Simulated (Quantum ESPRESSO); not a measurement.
## Cr: Wannier functions with PBEsol

The system is Cr.

```
CELL_PARAMETERS angstrom
-1.48445 1.48445 1.48445
1.48445 -1.48445 1.48445
1.48445 1.48445 -1.48445
ATOMIC_POSITIONS crystal
Cr 0.00000 0.00000 0.00000
```

- Program: Quantum ESPRESSO 7.5
- Task: Wannier functions
- Functional: PBEsol
- Potentials or basis: GBRV 1.5 PBEsol
- Cutoff: 612 eV
- Density cutoff: 4898 eV
- k mesh: 9 × 9 × 9
- Occupations: fermi-dirac, width 0.05 eV
- Spin: collinear spin, ferromagnetic start
- Starting moments: [3.0] μB
- Mixing beta: 0.3
- Most SCF iterations: 120
- SCF threshold: 2e-10 Ry
- k mesh for the Wannier functions: 7 × 7 × 7
- Projections: Cr spd

```yaml
Pressure: -32.4 GPa
Band_gap_on_the_k_mesh: none (metal or under the smearing width)
Net_moment: 0.00 μB per cell
Absolute_moment: 0.00 μB per cell
Valence_electrons_inside_the_program's_atomic_spheres: Cr 12.31
Total_Wannier_spread: 13.39 Å² over 18 functions
RMS_miss_of_the_Wannier_bands: 0.009 eV
```

Levels at the corners of the path, in eV from the Fermi level:
Spin up:
```tsv
point	band 5	band 6	band 7	band 8	band 9	band 10
Γ	-7.47	-0.78	-0.78	-0.78	0.94	0.94
H	-3.67	-3.67	2.07	2.07	2.07	9.44
N	-3.91	-2.09	0.79	0.93	1.21	2.39
Γ	-7.47	-0.78	-0.78	-0.78	0.94	0.94
P	-2.06	-2.06	-2.06	1.26	1.26	9.11
H	-3.67	-3.67	2.07	2.07	2.07	9.44
P	-2.06	-2.06	-2.06	1.26	1.26	9.11
N	-3.91	-2.09	0.79	0.93	1.21	2.39
```
Spin down:
```tsv
point	band 3	band 4	band 5	band 6	band 7	band 8	band 9	band 10	band 11	band 12
Γ	-42.72	-42.72	-7.47	-0.78	-0.78	-0.78	0.94	0.94	21.27	21.27
H	-43.16	-43.16	-3.67	-3.67	2.07	2.07	2.07	9.44	9.44	9.44
N	-42.92	-42.72	-3.91	-2.09	0.79	0.93	1.21	2.39	8.48	16.11
Γ	-42.72	-42.72	-7.47	-0.78	-0.78	-0.78	0.94	0.94	21.27	21.27
P	-43.03	-43.03	-2.06	-2.06	-2.06	1.26	1.26	9.11	9.11	9.11
H	-43.16	-43.16	-3.67	-3.67	2.07	2.07	2.07	9.44	9.44	9.44
P	-43.03	-43.03	-2.06	-2.06	-2.06	1.26	1.26	9.11	9.11	9.11
N	-42.92	-42.72	-3.91	-2.09	0.79	0.93	1.21	2.39	8.48	16.11
```

Spin up: Wannier functions:
```
function  nearest atom  distance (Å)  spread (Å²)  on-site energy from the reference level (eV)
       1          1 Cr          0.84         0.96                                         10.50
       2          1 Cr          0.94         0.90                                         11.57
       3          1 Cr          0.84         0.95                                         10.53
       4          1 Cr          0.94         0.90                                         11.48
       5          1 Cr          0.21         0.65                                          2.91
       6          1 Cr          0.06         0.55                                          1.29
       7          1 Cr          0.02         0.54                                          0.88
       8          1 Cr          0.22         0.66                                          2.93
       9          1 Cr          0.06         0.56                                          1.29
```
Spin down: Wannier functions:
```
function  nearest atom  distance (Å)  spread (Å²)  on-site energy from the reference level (eV)
       1          1 Cr          0.82         0.96                                         10.34
       2          1 Cr          0.94         0.90                                         11.58
       3          1 Cr          0.83         0.95                                         10.41
       4          1 Cr          0.91         0.91                                         11.29
       5          1 Cr          0.22         0.66                                          3.03
       6          1 Cr          0.06         0.55                                          1.27
       7          1 Cr          0.02         0.53                                          0.90
       8          1 Cr          0.26         0.69                                          3.35
       9          1 Cr          0.06         0.56                                          1.24
```

Parts of the spread (Å²): spin up: invariant 5.70, diagonal 0.003, off-diagonal 0.97, total 6.67; spin down: invariant 5.71, diagonal 0.003, off-diagonal 1.01, total 6.72. Against the direct bands the interpolation misses by 9 meV (root mean square) and 33 meV at most, for states up to 1 eV over the reference level.

Run time: 3.4 min on 1 thread of Arm Neoverse V2, with other jobs on the host, peak memory 0.13 GiB.

Caveat: the k mesh is coarse; the starting moments collapsed, and a magnetic state may lie lower; the pressure on the cell as given is tens of GPa; the Wannier minimisation didn't converge.
